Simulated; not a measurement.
## RbAu: levels along high-symmetry lines

```
CELL_PARAMETERS angstrom
4.09800 0.00000 0.00000
0.00000 4.09800 0.00000
0.00000 0.00000 4.09800
ATOMIC_POSITIONS crystal
Rb 0.50000 0.50000 0.50000
Au 0.00000 0.00000 0.00000
```

Atoms are numbered in the order listed.

Conventional cell: a = 4.098 Å, b = 4.098 Å, c = 4.098 Å, α = 90.00°, β = 90.00°, γ = 90.00°. Rb (atom 1) has 8 Au at 3.55 Å as nearest neighbours. Around Au (atom 2) lie 8 Rb at 3.55 Å.

The cell is a measured one (Crystallography Open Database entry 1517938); the temperature and pressure of the measurement aren't taken into account, and nothing was relaxed.

No spin–orbit coupling, which matters for the heavy atoms here.

Computed with DFT, PBEsol, all-electron LAPW, scalar-relativistic.

Settings: a Γ-centred 9×9×9 k mesh, Fermi–Dirac smearing of 0.05 eV, basis error target 1 meV/atom, no spin polarisation.

Points in fractions of the reciprocal vectors of this cell: Γ (0, 0, 0), X (0, 0.5, 0), M (0.5, 0.5, 0), R (0.5, 0.5, 0.5). The path joins them by straight lines in the order Γ–X–M–Γ–R–X–R–M; legs that retrace an earlier one aren't tabulated. Energies are in eV from the top of the valence band.

(1) Metal or insulator at this level of theory?

(2) Tabulate bands 25 to 32, counted from the lowest band of the run, along the path.

Results:

(1) An insulator or semiconductor: gap 0.15 eV, indirect from R (0.5, 0.5, 0.5) to X (0, 0.5, 0) (so small a gap may close at points that the mesh and path miss).

(2) 
```csv
k (1/Å),point,band 25,band 26,band 27,band 28,band 29,band 30,band 31,band 32
0.00,Γ,-3.05,-3.05,-2.54,-2.54,-2.54,4.63,4.63,6.29
0.11,,-3.04,-3.03,-2.54,-2.54,-2.54,4.47,4.63,6.15
0.22,,-3.03,-2.96,-2.55,-2.55,-2.53,3.89,4.63,5.92
0.33,,-3.01,-2.86,-2.57,-2.57,-2.53,3.04,4.62,5.61
0.44,,-2.99,-2.66,-2.58,-2.58,-2.52,2.11,4.61,5.31
0.55,,-2.96,-2.59,-2.59,-2.51,-2.29,1.23,4.60,5.07
0.66,,-2.87,-2.60,-2.60,-2.51,-1.83,0.50,4.60,4.92
0.77,X,-2.84,-2.60,-2.60,-2.50,-1.58,0.15,4.59,4.87
0.88,,-2.83,-2.63,-2.61,-2.52,-1.58,0.25,4.65,4.74
0.99,,-2.76,-2.69,-2.63,-2.55,-1.59,0.51,4.40,4.81
1.10,,-2.78,-2.65,-2.64,-2.59,-1.57,0.90,3.93,5.00
1.20,,-2.86,-2.68,-2.64,-2.50,-1.53,1.38,3.43,5.10
1.31,,-2.93,-2.70,-2.69,-2.38,-1.46,1.89,2.98,4.98
1.42,,-2.97,-2.72,-2.71,-2.31,-1.37,2.33,2.65,4.72
1.53,M,-2.99,-2.73,-2.73,-2.29,-1.33,2.53,2.53,4.57
1.69,,-2.96,-2.72,-2.70,-2.33,-1.42,2.33,2.62,4.85
1.84,,-2.88,-2.69,-2.65,-2.45,-1.71,2.12,2.85,5.23
2.00,,-2.80,-2.65,-2.61,-2.58,-2.17,2.33,3.19,5.34
2.15,,-2.86,-2.77,-2.61,-2.54,-2.53,2.97,3.60,5.25
2.31,,-2.98,-2.92,-2.57,-2.56,-2.53,3.88,4.04,5.23
2.46,,-3.03,-3.02,-2.55,-2.55,-2.53,4.44,4.52,5.68
2.62,Γ,-3.05,-3.05,-2.54,-2.54,-2.54,4.63,4.63,6.29
2.81,,-3.01,-3.01,-2.55,-2.55,-2.53,4.44,4.44,5.29
3.00,,-2.91,-2.91,-2.59,-2.59,-2.53,4.06,4.06,4.13
3.19,,-2.76,-2.76,-2.63,-2.63,-2.46,3.55,3.55,3.62
3.38,,-2.68,-2.68,-2.60,-2.60,-1.93,2.91,2.91,3.69
3.57,,-2.70,-2.70,-2.45,-2.45,-1.28,2.25,2.25,3.50
3.76,,-2.71,-2.71,-2.33,-2.33,-0.55,1.76,1.76,2.39
3.95,R,-2.71,-2.71,-2.28,-2.28,0.00,1.58,1.58,1.58
4.10,,-2.71,-2.71,-2.33,-2.30,-0.40,1.66,1.72,2.20
4.25,,-2.72,-2.70,-2.45,-2.36,-0.96,1.79,2.12,3.35
4.41,,-2.71,-2.68,-2.60,-2.47,-1.33,1.73,2.69,4.54
4.56,,-2.74,-2.70,-2.66,-2.58,-1.51,1.33,3.38,5.23
4.72,,-2.76,-2.75,-2.63,-2.58,-1.58,0.79,4.07,5.05
4.87,,-2.82,-2.65,-2.61,-2.53,-1.59,0.33,4.64,4.71
5.03,X,-2.84,-2.60,-2.60,-2.50,-1.58,0.15,4.59,4.87
6.11,R,-2.71,-2.71,-2.28,-2.28,0.00,1.58,1.58,1.58
6.22,,-2.71,-2.71,-2.31,-2.28,-0.23,1.62,1.62,1.95
6.33,,-2.72,-2.72,-2.41,-2.28,-0.61,1.74,1.74,2.74
6.44,,-2.72,-2.72,-2.58,-2.28,-0.92,1.93,1.93,3.72
6.55,,-2.77,-2.72,-2.72,-2.28,-1.13,2.14,2.14,4.81
6.66,,-2.93,-2.72,-2.72,-2.29,-1.25,2.34,2.34,4.96
6.77,,-2.97,-2.72,-2.72,-2.29,-1.31,2.48,2.48,4.67
6.88,M,-2.99,-2.73,-2.73,-2.29,-1.33,2.53,2.53,4.57
```

Cost: the run behind this (2 atoms in its input) took 19 s on one thread of Arm Neoverse V2, with a peak memory of 0.31 GiB. The command was `dft run input.yaml --threads 1 --pin off --max-ram 3072MiB --backend cpu --events-out ev --progress --plain --runs-dir out`. The host was shared with other jobs. The program was a development build.
